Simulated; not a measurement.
## La3Tl: frozen-core PAW against all-electron methods

```
La Tl
1.0
     5.06000    0.00000    0.00000
     0.00000    5.06000    0.00000
     0.00000    0.00000    5.06000
La Tl
3 1
Cartesian
  0.0000 2.5300 2.5300
  2.5300 0.0000 2.5300
  2.5300 2.5300 0.0000
  0.0000 0.0000 0.0000
```

Atoms are numbered in the order listed.

The conventional cell has a = 5.060 Å, b = 5.060 Å, c = 5.060 Å, α = 90.00°, β = 90.00°, γ = 90.00°. Around La (atom 1) lie 8 La at 3.58 Å and 4 Tl at 3.58 Å. Tl (atom 4) is surrounded by 12 La at 3.58 Å.

The cell is COD entry 1522573, as deposited and not checked against the literature; nothing was relaxed.

No spin–orbit coupling, which matters for the heavy atoms here.

Levels of theory: DFT, PBE, PAW with the program's default frozen-core files, scalar-relativistic; DFT, PBE, all-electron PAW with datasets made for the crystal, scalar-relativistic; DFT, PBE, all-electron LAPW, scalar-relativistic.

For PAW: a Γ-centred 8×8×8 k mesh, Fermi–Dirac smearing of 0.08 eV, cutoff 420 eV, no spin polarisation. The crystal-made all-electron datasets (AE datasets) take a cutoff of 260 eV at this cell. LAPW targets a basis error of 0.5 meV/atom. The runs share mesh, smearing and spin set-up. Plane-wave (PAW) pressures include the program's estimate of the Pulay term.

Stress and pressure are positive in compression.

Spin–orbit coupling is left out, which moves gradients at and beside heavy atoms by some per cent and at worst by a factor of two.

In a metal, gradients converge slowly with the k mesh: the values move by tens of per cent from one mesh to another, at times in sign, so only the comparison on one mesh counts.

Levels count from the Fermi level.

| quantity | PAW | AE datasets | LAPW |
| --- | --- | --- | --- |
| pressure (GPa) | 0.62 | 0.65 | 0.65 |
| highest filled level at Γ (eV) | -0.773 | -0.774 | -0.774 |
| lowest empty level at Γ (eV) | 0.825 | 0.832 | 0.832 |
| highest filled level at M (eV) | -0.062 | -0.062 | -0.062 |
| lowest empty level at M (eV) | 0.240 | 0.243 | 0.243 |
| highest filled level at X (eV) | -0.600 | -0.601 | -0.601 |
| lowest empty level at X (eV) | 0.688 | 0.690 | 0.689 |
| field gradient Vzz at La1 (10²¹ V/m²) | 12.33 | 12.30 | – |

PAW's pressure differs from the LAPW value by -0.03 GPa. Datasets made for the crystal and LAPW share parts of one code, so their agreement isn't an independent check.

Timing: 3 timed runs behind this (inputs of 4 atoms) took 30 to 96 s of wall time each, on one thread (processor not recorded). The program was a development build.
